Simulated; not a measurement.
# Nb3Al: further runs on the relaxed cell

One table from this session's results is given with a row withheld; the runs are named, their logs left out.

Method: DFT PBE, scalar-relativistic, plane waves, PAW.

## Starting point

It takes space group Pm-3n (No. 223, cubic). The conventional cell has a = 5.197 Å, b = 5.197 Å, c = 5.197 Å, α = 90.00°, β = 90.00°, γ = 90.00°. Al (site symmetry m-3) is surrounded by 12 Nb at 2.90 Å. Around Nb (site symmetry -4m2) lie 2 Nb at 2.60 Å and 4 Al at 2.90 Å.

Structure file:

```xyz
8
Lattice="5.1966 0.0000 0.0000 0.0000 5.1966 0.0000 0.0000 0.0000 5.1966" Properties=species:S:1:pos:R:3 pbc="T T T"
Al    0.0000    0.0000    0.0000
Al    2.5983    2.5983    2.5983
Nb    1.2991    0.0000    2.5983
Nb    3.8974    0.0000    2.5983
Nb    0.0000    2.5983    1.2991
Nb    0.0000    2.5983    3.8974
Nb    2.5983    3.8974    0.0000
Nb    2.5983    1.2991    0.0000
```

It goes back to an entry of the Materials Project, which need not be the stable form.

This cell was relaxed beforehand with the same method: volume 17.54 Å³/atom, gap on the mesh none (metal).

Set-up of the first run:

Contents of input.yaml:

```yaml
crystal:
  lattice:
    - [5.1965534711, 0.0, 0.0]
    - [0.0, 5.1965534711, 0.0]
    - [0.0, 0.0, 5.1965534711]
  atoms:
    - { symbol: Al, position: [0.0, 0.0, 0.0] }
    - { symbol: Al, position: [0.5, 0.5, 0.5] }
    - { symbol: Nb, position: [0.25, 0.0, 0.5] }
    - { symbol: Nb, position: [0.75, 0.0, 0.5] }
    - { symbol: Nb, position: [0.0, 0.5, 0.25] }
    - { symbol: Nb, position: [0.0, 0.5, 0.75] }
    - { symbol: Nb, position: [0.5, 0.75, 0.0] }
    - { symbol: Nb, position: [0.5, 0.25, 0.0] }
basis:
  ecutwfc: 420
kpoints:
  mp_grid: { grid: [8, 8, 8] }
hamiltonian:
  xc: pbesol
scf:
  occupations: { method: gaussian, width: 0.1 }
output:
  forces: true
  stress: true
  eigenvalues: true
  write_density: true
  write_potential: true
  elf: true
  volumetric_format: npy
relax:
  adjacent_minimum: "off"
  f_tol: 0.005
  max_steps: 50
  cell: { stress_tol: 0.05 }
```

The run is started by

```console
> dft run input.yaml --threads 2 --pin off --max-ram 5120MiB --backend cpu --events-out ev --progress --plain --runs-dir out
```

Steps of the session up to this table: Relaxing with PBEsol; Relaxing with PBE+D3(BJ); Relaxing with LDA.

One of the session's tables, all rows but one given; the rest of the session is left out.

It belongs to the step «One structure, several functionals». 

| functional | a (Å) | b (Å) | c (Å) | volume (Å³/atom) |
| --- | --- | --- | --- | --- |
| PBE | 5.197 | 5.197 | 5.197 | 17.54 |
| PBEsol | 5.143 | 5.143 | 5.143 | 17.00 |
| PBE+D3(BJ) | ? | ? | ? | ? |
| LDA | 5.106 | 5.106 | 5.106 | 16.64 |

Estimate the missing values for PBE+D3(BJ).

As computed: a (Å): 5.131; b (Å): 5.131; c (Å): 5.131; volume (Å³/atom): 16.88. In the column «a (Å)» it lies between LDA (5.106) and PBEsol (5.143).

Wall times with 8 atoms in the input, where recorded: PBE cell relaxation, 29 s; PBE+D3(BJ) cell relaxation, 34 s; PBEsol cell relaxation, 35 s; LDA cell relaxation, 39 s. They ran on 2 threads of Arm Neoverse V2. This isn't a like-for-like benchmark. The hosts were shared with other jobs. The program was a development build.
